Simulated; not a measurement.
# YbClO (R-3m): equation of state

Aim: energy against volume of YbClO in PBE, for its equilibrium volume and stiffness.

Everything below comes from runs of the program. Logs are shortened: lines on timing, memory, paths and dates and some standing lists are left out, and cuts for length are marked.

### 1 The crystal as given

Symmetry: R-3m, No. 166, trigonal system. Conventional cell: a = 3.886 Å, b = 3.886 Å, c = 27.726 Å, α = 90.00°, β = 90.00°, γ = 120.00°. Yb (site symmetry 3m) has 4 O at 2.28 to 2.34 Å as nearest neighbours. Cl (site symmetry 3m) is surrounded by 3 Yb at 2.77 Å. Around O (site symmetry 3m) lie 4 Yb at 2.28 to 2.34 Å.

The cell is a database's computed one.

### 2 Single point, PBE, collinear spin, ferromagnetic start, 18.93 Å³/atom (volume scaled by 0.94)

input.yaml

```yaml
crystal:
  lattice:
    - [1.9031280999, 1.0987715208, 9.0531801769]
    - [-1.9031280999, 1.0987715208, 9.0531801769]
    - [0.0, -2.1975430415, 9.0531801769]
  atoms:
    - { symbol: Yb, position: [0.613323, 0.613323, 0.613323], spin: 1.0 }
    - { symbol: Yb, position: [0.386677, 0.386677, 0.386677], spin: 1.0 }
    - { symbol: Cl, position: [0.888245, 0.888245, 0.888245] }
    - { symbol: Cl, position: [0.111755, 0.111755, 0.111755] }
    - { symbol: O, position: [0.695691, 0.695691, 0.695691] }
    - { symbol: O, position: [0.304309, 0.304309, 0.304309] }
hamiltonian:
  xc: pbe
  pseudopotentials: { kind: paw }
magnetization:
  spin_polarized: true
kpoints:
  mp_grid: { grid: [8, 8, 8] }
scf:
  occupations: { method: fermi_dirac, width: 0.05 }
output:
  forces: true
  stress: true
  eigenvalues: true
```

Potentials or basis: built-in PAW.

Launch:

```
$ dft run input.yaml --threads 2 --pin off --max-ram 5120MiB --backend cpu --events-out ev --progress --plain --runs-dir out
```

The program printed:

```text
Warning: where an SCF of this run starts from atoms to list the orders of its open shells, Yb (sites 0, 1, from 0) starts with 0.44 μB on its 4f shell and 0.44 μB on its 5d shell, in the place of the 1.00 μB that the deck gives it: its open shells can hold no more by Hund's first rule. To start from spheres of the given moment, type scf.initial_density.shell_occupations: []
Warning: RAYON_NUM_THREADS=2 ignored (pool sized by the plan → 2); use --threads N
basis.fft_grid_basis auto: the FFT boxes are laid along the combinations [[1, 0, -1], [0, 1, -1], [0, 0, 1]] of the cell's own vectors, 3.806, 3.806 and 9.316 Å long. The dense box has 27×27×64 points. Along the cell's own vectors, as sized, it would have 64×64×64, 5.62 times as many. Of the 12 symmetry operations that the crystal satisfies within crystal.symmetry.tolerance (time reversal apart; of a slab, those that keep its plane) the dense box along the cell's own vectors carries 12, and the one as laid loses 8 of those. basis.fft_grid_basis: typed keeps the cell's own vectors: state it where this run's energies or levels are differenced outside the engine with another run's, or held beside a run that keeps those vectors.
Engine: dft, aarch64-unknown-linux-gnu
Pseudopotentials: kind: paw
Pseudopotential: Yb, paw, valence charge 24, recommended cutoff 420 eV (normal), Yb.paw
Pseudopotential: Cl, paw, valence charge 7, recommended cutoff 420 eV (normal), Cl.paw
Pseudopotential: O, paw, valence charge 6, recommended cutoff 420 eV (normal), O.paw
Functional definition: PBE
  parameter kappa = 0.804
  parameter beta = 0.06672455060314922
  exchange = pbe_x(kappa = kappa, mu = beta*pi^2/3)
  correlation = pbe_c(beta = beta)
Crystal: 6 atoms, lattice volume = 113.587 Å³
Basis set: ecut = 420 eV, 2215 PW (Γ), FFT grids on a1−a3, a2−a3, a3, exchange–correlation on 54×54×128 points (8 copies of the dense FFT grid, shifted against one another)
Bands: 46, of which v1, the nominal top of the filled ones, is band 37 counted from 1 (36 counted from 0)
Symmetry: 12 space group operations
Space group: R-3m (ITA 166), of the structure as read, at distance tolerance 4.8e-5 Å
Magnetic group: BNS 166.97 (UNI 1327), of the structure as read, at distance tolerance 4.8e-5 Å
k-points: 65 of 512
Non-local potential: Yb, projectors of the file, l = 0: 3, l = 1: 2, l = 2: 2, l = 3: 3
Non-local potential: Cl, projectors of the file, l = 0: 2, l = 1: 2, l = 2: 2
Non-local potential: O, projectors of the file, l = 0: 2, l = 1: 2, l = 2: 1
PAW form: soft (Blöchl's): semilocal exchange-correlation on the pseudo side does not see the compensation charge
PAW one-centre angular grid: Yb, 590 points (default); XC on 64 Gauss nodes
PAW one-centre angular grid: Cl, 110 points (default); XC on 64 Gauss nodes
PAW one-centre angular grid: O, 110 points (default); XC on 64 Gauss nodes
Initial density: superposition of atomic densities (chi_scale 0.1, normalization cell)
Starting moments: Σ|m| = 2 μB on 2 of 6 sites
Initial wavefunctions: pseudopotential atomic-orbital guess
Functional: x = pbe(κ = 0.804, μ = 0.2195149727645171), c = pbe(β = 0.06672455060314922)
SCF iter   1: F=—  HF=-30898.230251 eV  |F-HF|=—  |Δ(HF+E_count)|=         —  Δρ=7.19e-2 (↑6.03e-2 ↓7.19e-2)  dr2=2.53e1  dr2_m=3.09e-1  M=1.899 μB ∫|m|=1.900 μB  β_m=0.30  ethr=3.10e-3  ⟨swp⟩=5.8  Hψ=25091  notcnv=0  defer=15
Mixer restart at iter 1: flushing history
preconditioner: auto → Kerker (q_TF=auto, 2.540 Å⁻¹)  [metal: Δε(μ)=0.001 eV  Ē_g=13.747 eV  σ=0.050 eV  W_gap=0.00  n_scr=36 (ndim 8)  ℏωp=29.2 eV  f_vac=0.093  D(μ)=15.77/eV (n_scr^D=224)]
spin=Collinear: Kerker preconditioning applied to the charge; magnetization (m = ρ↑ − ρ↓) channel mixes plain (no charge-response kernel on spin).
SCF iter   2: F=—  HF=-30895.157895 eV  |F-HF|=—  |Δ(HF+E_count)|=    3.07e0  Δρ=3.25e-2 (↑3.00e-2 ↓3.25e-2)  dr2=7.74e0  dr2_m=1.71e-1  M=1.956 μB ∫|m|=1.956 μB  β_m=0.41  ethr=3.10e-3  ⟨swp⟩=3.9  Hψ=12682  notcnv=0  defer=412
SCF iter   3: F=—  HF=-30894.305669 eV  |F-HF|=—  |Δ(HF+E_count)|=   8.52e-1  Δρ=2.58e-2 (↑1.36e-2 ↓2.58e-2)  dr2=1.76e0  dr2_m=1.12e-1  M=1.998 μB ∫|m|=1.999 μB  β_m=0.45  ethr=3.10e-3  ⟨swp⟩=3.4  Hψ=12320  notcnv=0  defer=387
SCF iter   4: F=—  HF=-30894.321584 eV  |F-HF|=—  |Δ(HF+E_count)|=   1.59e-2  Δρ=1.02e-2 (↑8.41e-3 ↓1.02e-2)  dr2=5.81e-1  dr2_m=2.03e-2  M=1.999 μB ∫|m|=2.007 μB  β_m=0.52  ethr=2.38e-3  ⟨swp⟩=3.5  Hψ=13475  notcnv=0  defer=379
SCF iter   5: F=—  HF=-30894.231437 eV  |F-HF|=—  |Δ(HF+E_count)|=   9.01e-2  Δρ=4.08e-3 (↑3.18e-3 ↓4.08e-3)  dr2=2.04e-1  dr2_m=1.10e-3  M=2.000 μB ∫|m|=2.047 μB  β_m=0.76  ethr=7.85e-4  ⟨swp⟩=4.0  Hψ=12569  notcnv=0  defer=376
SCF iter   6: F=—  HF=-30894.227373 eV  |F-HF|=—  |Δ(HF+E_count)|=         —  Δρ=2.97e-3 (↑1.78e-3 ↓2.97e-3)  dr2=1.00e-1  dr2_m=9.29e-4  M=2.000 μB ∫|m|=2.046 μB  β_m=0.76  ethr=2.75e-4  ⟨swp⟩=3.5  Hψ=11343  notcnv=0  defer=376
Mixer restart at iter 6: flushing history
SCF iter   7: F=—  HF=-30894.233108 eV  |F-HF|=—  |Δ(HF+E_count)|=   5.73e-3  Δρ=1.18e-3 (↑1.18e-3 ↓1.12e-3)  dr2=5.69e-2  dr2_m=1.08e-4  M=2.000 μB ∫|m|=2.041 μB  β_m=0.78  ethr=1.35e-4  ⟨swp⟩=2.1  Hψ=9887  notcnv=0  defer=372
SCF iter   8: F=—  HF=-30894.243484 eV  |F-HF|=—  |Δ(HF+E_count)|=   1.04e-2  Δρ=3.43e-3 (↑1.57e-3 ↓3.43e-3)  dr2=6.04e-2  dr2_m=1.17e-3  M=2.000 μB ∫|m|=2.037 μB  β_m=0.41  ethr=7.69e-5  ⟨swp⟩=2.6  Hψ=12500  notcnv=0  defer=372
SCF iter   9: F=—  HF=-30894.227255 eV  |F-HF|=—  |Δ(HF+E_count)|=   1.62e-2  Δρ=7.74e-4 (↑7.13e-4 ↓7.74e-4)  dr2=2.36e-2  dr2_m=1.26e-4  M=2.000 μB ∫|m|=2.037 μB  β_m=0.72  ethr=7.69e-5  ⟨swp⟩=2.6  Hψ=11298  notcnv=0  defer=365
SCF iter  10: F=—  HF=-30894.224196 eV  |F-HF|=—  |Δ(HF+E_count)|=   3.06e-3  Δρ=9.11e-4 (↑4.82e-4 ↓9.11e-4)  dr2=5.30e-3  dr2_m=6.69e-5  M=2.000 μB ∫|m|=2.037 μB  β_m=0.86  ethr=3.19e-5  ⟨swp⟩=2.3  Hψ=10630  notcnv=0  defer=365
SCF iter  11: F=—  HF=-30894.224058 eV  |F-HF|=—  |Δ(HF+E_count)|=   1.38e-4  Δρ=4.21e-4 (↑2.53e-4 ↓4.21e-4)  dr2=1.10e-3  dr2_m=6.25e-5  M=2.000 μB ∫|m|=2.039 μB  β_m=0.93  ethr=7.16e-6  ⟨swp⟩=2.7  Hψ=10584  notcnv=0  defer=365
SCF iter  12: F=—  HF=-30894.224119 eV  |F-HF|=—  |Δ(HF+E_count)|=   6.05e-5  Δρ=1.35e-4 (↑7.80e-5 ↓1.35e-4)  dr2=1.13e-4  dr2_m=1.84e-6  M=2.000 μB ∫|m|=2.038 μB  β_m=0.96  ethr=1.49e-6  ⟨swp⟩=2.1  Hψ=9203  notcnv=0  defer=365
SCF iter  13: F=—  HF=-30894.224122 eV  |F-HF|=—  |Δ(HF+E_count)|=   3.11e-6  Δρ=5.45e-5 (↑4.54e-5 ↓5.45e-5)  dr2=1.36e-5  dr2_m=1.51e-7  M=2.000 μB ∫|m|=2.037 μB  β_m=0.98  ethr=1.53e-7  ⟨swp⟩=2.0  Hψ=10940  notcnv=0  defer=365
SCF iter  14: F=—  HF=-30894.224450 eV  |F-HF|=—  |Δ(HF+E_count)|=   3.28e-4  Δρ=1.88e-5 (↑1.69e-5 ↓1.88e-5)  dr2=2.12e-6  dr2_m=1.80e-8  M=2.000 μB ∫|m|=2.038 μB  β_m=0.99  ethr=1.83e-8  ⟨swp⟩=2.0  Hψ=10993  notcnv=0  defer=364
SCF iter  15: F=—  HF=-30894.224451 eV  |F-HF|=—  |Δ(HF+E_count)|=   1.41e-6  Δρ=7.14e-6 (↑6.46e-6 ↓7.14e-6)  dr2=2.38e-7  dr2_m=5.01e-9  M=2.000 μB ∫|m|=2.038 μB  β_m=0.93  ethr=2.87e-9  ⟨swp⟩=2.0  Hψ=10702  notcnv=0  defer=364
SCF iter  16: F=—  HF=-30894.224451 eV  |F-HF|=—  |Δ(HF+E_count)|=   1.40e-7  Δρ=3.20e-6 (↑2.26e-6 ↓3.20e-6)  dr2=5.34e-8  dr2_m=1.35e-9  M=2.000 μB ∫|m|=2.038 μB  β_m=0.97  ethr=3.21e-10  ⟨swp⟩=2.0  Hψ=10149  notcnv=0  defer=364
SCF iter  17: F=-30894.224451 eV  HF=-30894.224451 eV  |F-HF|=5.38e-10  |Δ(HF+E_count)|=   3.71e-8  Δρ=1.45e-6 (↑8.69e-7 ↓1.45e-6)  dr2=1.06e-8  dr2_m=3.51e-10  M=2.000 μB ∫|m|=2.038 μB  ethr=7.22e-11  ⟨swp⟩=12.7  Hψ=34741  notcnv=0
SCF 1 converged in 17 iterations: F = -30894.224451 eV  dr2 = 1.06e-8
SCF converged after 17 iterations
Magnetization: 1.9998 μB (37.9999 up, 36.0001 down)
Absolute magnetization: 2.0392 μB (∫|ρ↑−ρ↓|, with the PAW one-centre terms)
Spin contamination: 0.0013 ħ² per cell (⟨S²⟩ above its minimum at these occupations)
Per-site moments (μB) at R_I (Å): [(0.7754033611567289, 0.9227942767034879), (0.7754033611567289, 0.9227942767034879), (0.041624685449372416, 1.1180149992991177), (0.041624685449371944, 1.1180149992991169), (0.16709126066744165, 0.9227942767034879), (0.16709126066744157, 0.9227942767034879)]
Free energy (F): -30894.224451 eV
Harris-Foulkes:  -30894.224451 eV  (|F-HF|=5.38e-10)
Internal energy: -30894.144680 eV  (E = F + TS)
E sigma→0 (E₀):  -30894.184566 eV
Entropy (-TS):   -0.079771 eV (-13.295 meV/atom)
Fermi energy:    7.827989 eV
--- Per-component energies (eV) ---
  E_band       = -98.917900
  E_kinetic    = 1409.913137
  E_local      = -17767.181087  (includes V_loc(G=0)·N_el)
  E_nonlocal   = 1175.764585
  E_hartree    = 7850.009712
  E_xc         = -704.510075
  E_vxc        = -860.118592  (∫ρ·V_xc dr)
  E_paw        = -16297.007614  (= ΣΔE_a)
  E_vpaw       = 242.678747  (= ΣTr[D̂ρ^β])
  E_aug_tail   = 0.005055  (compensation charges beyond the density's cutoff)
  E_ewald      = -6561.138393
  E_smearing   = -0.079771  (= −TS)
  E_closure    = -0.000000  (closes the sum)
  Σ components = -30894.224451   (vs F -30894.224451, Δ=0.00e0)
--- Forces (eV/Å), atoms counted from 1 ---
  atom   1  Yb     0.00000000     0.00000000     1.12478862
  atom   2  Yb    -0.00000000    -0.00000000    -1.12478862
  atom   3  Cl    -0.00000000    -0.00000000    -0.48216975
  atom   4  Cl     0.00000000     0.00000000     0.48216975
  atom   5  O      0.00000000     0.00000000     0.55622371
  atom   6  O     -0.00000000    -0.00000000    -0.55622371
  max |Σ_I F_I| component: 1.16e-18 eV/Å
--- Stress (GPa, compression-positive) ---
        0.160549       0.000000      -0.000000
        0.000000       0.160549       0.000000
       -0.000000       0.000000       2.391400
  P = ⅓ Tr σ = 0.9042 GPa (9.042 kbar)
--- Band table (eV; the first three rows and the last of 130) ---
  k-point 0 ↑: bands = ["-43.2718", "-43.2592", "-15.6479", "-15.2461", "-15.1763", "-15.1763", "-15.1316", "-15.1316", "-8.8290", "-8.4048", "-6.4214", "-6.3375", "4.0970", "4.5772", "4.5772", "4.8195", "5.1176", "5.1283", "5.1283", "5.9626", "5.9626", "6.1279", "6.1279", "6.2835", "6.4416", "6.4720", "6.8059", "6.8059", "6.8403", "6.8614", "6.8614", "6.8722", "6.8743", "7.2152", "7.2152", "7.2863", "7.2863", "7.4693", "12.5139", "13.5297", "13.6138", "13.6138", "13.6889", "14.1983", "14.1983", "15.5963"]
  k-point 1 ↑: bands = ["-43.2701", "-43.2584", "-15.6375", "-15.2904", "-15.1962", "-15.1871", "-15.1798", "-15.1388", "-8.7326", "-8.3427", "-6.4177", "-6.3263", "4.1550", "4.4129", "4.6296", "4.7782", "4.9152", "5.2218", "5.4630", "5.7547", "5.8856", "5.9226", "6.1363", "6.3848", "6.4884", "6.5218", "6.8026", "6.8043", "6.8418", "6.8468", "6.8563", "6.8742", "6.9022", "7.1224", "7.1313", "7.2223", "7.2960", "7.4281", "12.9253", "13.3778", "13.5741", "13.8102", "14.1030", "14.4069", "14.5138", "15.8310"]
  k-point 2 ↑: bands = ["-43.2659", "-43.2566", "-15.6268", "-15.4254", "-15.2765", "-15.2127", "-15.2080", "-15.1566", "-8.5183", "-8.2204", "-6.3802", "-6.2858", "4.1004", "4.3034", "4.6869", "4.7659", "4.8111", "5.2379", "5.4217", "5.6709", "5.7067", "5.7816", "6.1487", "6.3509", "6.5954", "6.6431", "6.7944", "6.7972", "6.8176", "6.8290", "6.8610", "6.8731", "6.9282", "7.0347", "7.0643", "7.1735", "7.2877", "7.3238", "13.0806", "13.3718", "14.2147", "14.2710", "14.6893", "14.8948", "14.9090", "15.5538"]
  k-point 64 ↓: bands = ["-42.9458", "-42.9328", "-15.4226", "-15.0156", "-14.9612", "-14.9612", "-14.9154", "-14.9154", "-8.5744", "-8.1403", "-6.4632", "-6.1743", "4.3228", "4.6554", "4.7389", "4.7389", "5.2100", "5.2100", "5.8991", "6.1886", "6.1886", "6.3299", "6.3299", "6.6040", "7.2394", "7.2394", "7.2586", "7.2586", "7.2718", "7.2740", "7.4440", "7.6976", "7.6976", "7.7269", "7.7552", "7.7552", "7.8447", "7.8701", "13.0634", "13.5929", "13.5929", "13.7125", "13.8491", "14.2415", "14.2415", "14.3694"]
```

Wall time 48 s (2 threads of Arm Neoverse V1, shared host); peak memory 0.72 GiB.

What came out:

```
Free energy            : -30894.2245 eV
Pressure               : 0.9 GPa
Largest force          : 1.125 eV/Å
Band gap on the k mesh : none (metal or under the smearing width)
Net moment             : 2.00 μB per cell
Absolute moment        : 2.04 μB per cell
Site moments           : Yb +0.78; Cl +0.04; O +0.17 μB
```

Caveat: spin-orbit coupling is left out, which moves the levels of the heavy elements; without U or exact exchange the f levels are misplaced, which can close gaps and shift moments and volumes; forces of over 1 eV/Å show positions far from the minimum, so gaps and moduli don't describe the material at rest.

### 3 Single point, PBE, collinear spin, ferromagnetic start, 19.33 Å³/atom (volume scaled by 0.96)

input.yaml, as its differences from that of step 2:

```diff
@@ -2,5 +2,5 @@
   lattice:
-    - [1.9031280999, 1.0987715208, 9.0531801769]
-    - [-1.9031280999, 1.0987715208, 9.0531801769]
-    - [0.0, -2.1975430415, 9.0531801769]
+    - [1.916530852, 1.1065096033, 9.1169370675]
+    - [-1.916530852, 1.1065096033, 9.1169370675]
+    - [0.0, -2.2130192066, 9.1169370675]
   atoms:
```

Potentials or basis: built-in PAW.

Launch:

```
$ dft run input.yaml --threads 2 --pin off --max-ram 5120MiB --backend cpu --events-out ev --progress --plain --runs-dir out
```

Run time: 49 s. Hardware: 2 threads of Arm Neoverse V1, shared host; peak memory 0.75 GiB.

The run converged. Its results:

| Quantity | Value |
| --- | --- |
| Free energy | -30894.2249 eV |
| Pressure | -0.8 GPa |
| Largest force | 1.178 eV/Å |
| Band gap on the k mesh | none (metal or under the smearing width) |
| Net moment | 2.00 μB per cell |
| Absolute moment | 2.04 μB per cell |
| Site moments | Yb +0.77; Cl +0.04; O +0.17 μB |

Caveat: spin-orbit coupling is left out, which moves the levels of the heavy elements; without U or exact exchange the f levels are misplaced, which can close gaps and shift moments and volumes; forces of over 1 eV/Å show positions far from the minimum, so gaps and moduli don't describe the material at rest.

### 4 Single point, PBE, collinear spin, ferromagnetic start, 19.74 Å³/atom (volume scaled by 0.98)

input.yaml, as its differences from that of step 3:

```diff
@@ -2,5 +2,5 @@
   lattice:
-    - [1.916530852, 1.1065096033, 9.1169370675]
-    - [-1.916530852, 1.1065096033, 9.1169370675]
-    - [0.0, -2.2130192066, 9.1169370675]
+    - [1.9297487238, 1.1141409452, 9.1798144825]
+    - [-1.9297487238, 1.1141409452, 9.1798144825]
+    - [0.0, -2.2282818904, 9.1798144825]
   atoms:
```

Launch:

```
$ dft run input.yaml --threads 2 --pin off --max-ram 5120MiB --backend cpu --events-out ev --progress --plain --runs-dir out
```

It took 56 s on 2 threads of Arm Neoverse V1, shared host; peak memory 0.75 GiB.

Results (log left out):

| Property | Result |
| --- | --- |
| Free energy | -30894.2010 eV |
| Pressure | -2.3 GPa |
| Largest force | 1.224 eV/Å |
| Band gap on the k mesh | none (metal or under the smearing width) |
| Net moment | 2.00 μB per cell |
| Absolute moment | 2.04 μB per cell |
| Site moments | Yb +0.76; Cl +0.04; O +0.18 μB |

Caveat: spin-orbit coupling is left out, which moves the levels of the heavy elements; without U or exact exchange the f levels are misplaced, which can close gaps and shift moments and volumes; forces of over 1 eV/Å show positions far from the minimum, so gaps and moduli don't describe the material at rest.

### 5 Single point, PBE, collinear spin, ferromagnetic start, 20.14 Å³/atom

input.yaml, as its differences from that of step 4:

```diff
@@ -2,5 +2,5 @@
   lattice:
-    - [1.9297487238, 1.1141409452, 9.1798144825]
-    - [-1.9297487238, 1.1141409452, 9.1798144825]
-    - [0.0, -2.2282818904, 9.1798144825]
+    - [1.9427879621, 1.1216691529, 9.2418421376]
+    - [-1.9427879621, 1.1216691529, 9.2418421376]
+    - [0.0, -2.2433383058, 9.2418421376]
   atoms:
```

Launch:

```
$ dft run input.yaml --threads 2 --pin off --max-ram 5120MiB --backend cpu --events-out ev --progress --plain --runs-dir out
```

It took 57 s on 2 threads of Arm Neoverse V1, shared host; peak memory 0.75 GiB.

The run converged. Its results:

| Quantity | Value |
| --- | --- |
| Free energy | -30894.1553 eV |
| Pressure | -3.7 GPa |
| Largest force | 1.262 eV/Å |
| Band gap on the k mesh | none (metal or under the smearing width) |
| Net moment | 2.00 μB per cell |
| Absolute moment | 2.04 μB per cell |
| Site moments | Yb +0.75; Cl +0.04; O +0.19 μB |

Caveat: spin-orbit coupling is left out, which moves the levels of the heavy elements; without U or exact exchange the f levels are misplaced, which can close gaps and shift moments and volumes; forces of over 1 eV/Å show positions far from the minimum, so gaps and moduli don't describe the material at rest.

### 6 Single point, PBE, collinear spin, ferromagnetic start, 20.54 Å³/atom (volume scaled by 1.02)

input.yaml, as its differences from that of step 5:

```diff
@@ -2,5 +2,5 @@
   lattice:
-    - [1.9427879621, 1.1216691529, 9.2418421376]
-    - [-1.9427879621, 1.1216691529, 9.2418421376]
-    - [0.0, -2.2433383058, 9.2418421376]
+    - [1.9556544825, 1.1290976419, 9.3030481739]
+    - [-1.9556544825, 1.1290976419, 9.3030481739]
+    - [0.0, -2.2581952838, 9.3030481739]
   atoms:
@@ -25 +25,5 @@
   eigenvalues: true
+  write_density: true
+  write_potential: true
+  elf: true
+  volumetric_format: npy
```

Potentials or basis: built-in PAW.

Launch:

```
$ dft run input.yaml --threads 2 --pin off --max-ram 5120MiB --backend cpu --events-out ev --progress --plain --runs-dir out
```

Wall time 69 s (2 threads of Arm Neoverse V1, shared host); peak memory 0.77 GiB.

The run converged. Its results:

```
Free energy            : -30894.0906 eV
Pressure               : -4.9 GPa
Largest force          : 1.294 eV/Å
Band gap on the k mesh : none (metal or under the smearing width)
Net moment             : 2.00 μB per cell
Absolute moment        : 2.04 μB per cell
Site moments           : Yb +0.74; Cl +0.04; O +0.20 μB
```

Caveat: spin-orbit coupling is left out, which moves the levels of the heavy elements; without U or exact exchange the f levels are misplaced, which can close gaps and shift moments and volumes; forces of over 1 eV/Å show positions far from the minimum, so gaps and moduli don't describe the material at rest.

### 7 Single point, PBE, collinear spin, ferromagnetic start, 20.95 Å³/atom (volume scaled by 1.04)

input.yaml, as its differences from that of step 6:

```diff
@@ -2,5 +2,5 @@
   lattice:
-    - [1.9556544825, 1.1290976419, 9.3030481739]
-    - [-1.9556544825, 1.1290976419, 9.3030481739]
-    - [0.0, -2.2581952838, 9.3030481739]
+    - [1.9683538934, 1.1364296502, 9.3634592703]
+    - [-1.9683538934, 1.1364296502, 9.3634592703]
+    - [0.0, -2.2728593005, 9.3634592703]
   atoms:
@@ -25,5 +25 @@
   eigenvalues: true
-  write_density: true
-  write_potential: true
-  elf: true
-  volumetric_format: npy
```

Launch:

```
$ dft run input.yaml --threads 2 --pin off --max-ram 5120MiB --backend cpu --events-out ev --progress --plain --runs-dir out
```

Run time: 56 s. Hardware: 2 threads of Arm Neoverse V1, shared host; peak memory 0.79 GiB.

Results (log left out):

```yaml
Free_energy: -30894.0088 eV
Pressure: -5.9 GPa
Largest_force: 1.320 eV/Å
Band_gap_on_the_k_mesh: none (metal or under the smearing width)
Net_moment: 2.00 μB per cell
Absolute_moment: 2.05 μB per cell
Site_moments: Yb +0.73; Cl +0.04; O +0.21 μB
```

Caveat: spin-orbit coupling is left out, which moves the levels of the heavy elements; without U or exact exchange the f levels are misplaced, which can close gaps and shift moments and volumes; forces of over 1 eV/Å show positions far from the minimum, so gaps and moduli don't describe the material at rest.

(Part 1 of 2 ends here.)
